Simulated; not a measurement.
## GeSe2: computed properties

All numbers below come from an electronic-structure code, DFT PBE, scalar-relativistic, plane waves, PAW.

Settings: cutoff 420 eV, Γ-centred mesh 6×6×6 on the computed 6-atom cell, Gaussian smearing of 0.02 eV; no spin polarisation.

The structure is relaxed at this level of theory with its symmetry kept. This form isn't the usual stable structure of the compound.

```yaml
crystal:
  lattice:
    - [-3.02121, 3.02121, 4.85142]
    - [3.02121, -3.02121, 4.85142]
    - [3.02121, 3.02121, -4.85142]
  atoms:
    - { symbol: Ge, position: [0.75000, 0.25000, 0.50000] }
    - { symbol: Ge, position: [0.00000, 0.00000, 0.00000] }
    - { symbol: Se, position: [0.64003, 0.62500, 0.51503] }
    - { symbol: Se, position: [0.37500, 0.89003, 0.01503] }
    - { symbol: Se, position: [0.87500, 0.35997, 0.98497] }
    - { symbol: Se, position: [0.10997, 0.12500, 0.48497] }
```

Problem. Formation energy from the elements' standard states (uncorrected)?

Solution. -0.259 eV/atom.

Problem. Kohn–Sham band gap?

Solution. 1.61 eV, indirect from Γ to (0.458, 0.458, -0.458) (the valley at (0.489, 0.511, -0.489) lies within 0.03 eV, so the order isn't resolved).

Problem. Löwdin character of the top 1 eV of the valence band?

Solution. Se 4p 95 %.

Problem. Löwdin character of the lowest 1 eV of the conduction band?

Solution. Se 4p 61 %, Ge 4s 27 %.

Problem. Electron masses at the edge by Cartesian direction of the standard setting (m_e; degenerate bands sorted by energy; no spin-orbit coupling)?

Solution. x: 0.84; y: 0.84; z: 0.54.

Problem. Hole masses at the edge by Cartesian direction of the standard setting (m_e; degenerate bands sorted by energy; no spin-orbit coupling)?

Solution. x: 0.88; y: 0.88; z: 0.25.

Problem. Bulk modulus?

Solution. 13.8 GPa.

Problem. Its pressure derivative?

Solution. 3.6.

Problem. Bader charges (e)?

Solution. Ge (2 in the cell) 0.91, Se (4 in the cell) -0.46.

Time and hardware: 12 of the runs behind this (inputs of 2 to 6 atoms) took 1.4 s to 1.9 min of wall time each (median 50 s), on 1 to 4 threads of Arm Neoverse V1 or Intel Xeon 6975P-C (Granite Rapids), where recorded. Among them: PBE cell relaxation, 38 s on 4 threads; PBE fixed-volume relaxation (7 runs), 36 to 69 s each on one thread; PBE single point, 1.9 min on one thread. This isn't a like-for-like benchmark. Some hosts were shared, so the times are rough. The program was a development build.
